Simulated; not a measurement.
CaBr2: Ca jump into a vacancy

Method: DFT PBEsol, scalar-relativistic, plane waves, PAW. The runs took a 420 eV cutoff, a Γ-centred 2×2×2 mesh and Gaussian smearing (0.05 eV). No spin polarisation.

The perfect supercell:

```
CELL_PARAMETERS angstrom
-6.73400 6.73400 0.00000
6.73400 6.73400 0.00000
0.00000 -6.73400 -8.64877
ATOMIC_POSITIONS crystal
Ca 0.25000 0.25000 0.50000
Ca 0.00000 0.00000 0.00000
Ca 0.75000 0.75000 0.50000
Ca 0.50000 0.50000 0.00000
Ca 0.12500 0.62500 0.25000
Ca 0.87500 0.37500 0.75000
Ca 0.62500 0.12500 0.25000
Ca 0.37500 0.87500 0.75000
Br 0.82271 0.62500 0.25000
Br 0.57271 0.37500 0.75000
Br 0.32271 0.12500 0.25000
Br 0.07271 0.87500 0.75000
Br 0.25000 0.94771 0.50000
Br 0.00000 0.69771 0.00000
Br 0.75000 0.44771 0.50000
Br 0.50000 0.19771 0.00000
Br 0.25000 0.55229 0.50000
Br 0.00000 0.30229 0.00000
Br 0.75000 0.05229 0.50000
Br 0.50000 0.80229 0.00000
Br 0.42729 0.62500 0.25000
Br 0.17729 0.37500 0.75000
Br 0.92729 0.12500 0.25000
Br 0.67729 0.87500 0.75000
```

Atom 1 (Ca) is removed, leaving a vacancy of charge -2 (uniform background), and atom 2 jumps 4.32 Å into it. The vacancy and the half-way point are each relaxed at fixed cell, keeping their symmetry. The supercell is small, and one in 8 of its Ca atoms is missing.

Task: How high does the half-way point lie?

Result: 2.89 eV above the relaxed vacancy, with the jumping atom 0.00 Å off the straight line, where the cell's symmetry pins it, so a bent path, which could be lower, wasn't tried. This is the barrier if that point is a first-order saddle, which wasn't checked.

Cost: 2 runs of about 4.5 core-minutes in all, on Arm Neoverse V2 (shared hosts).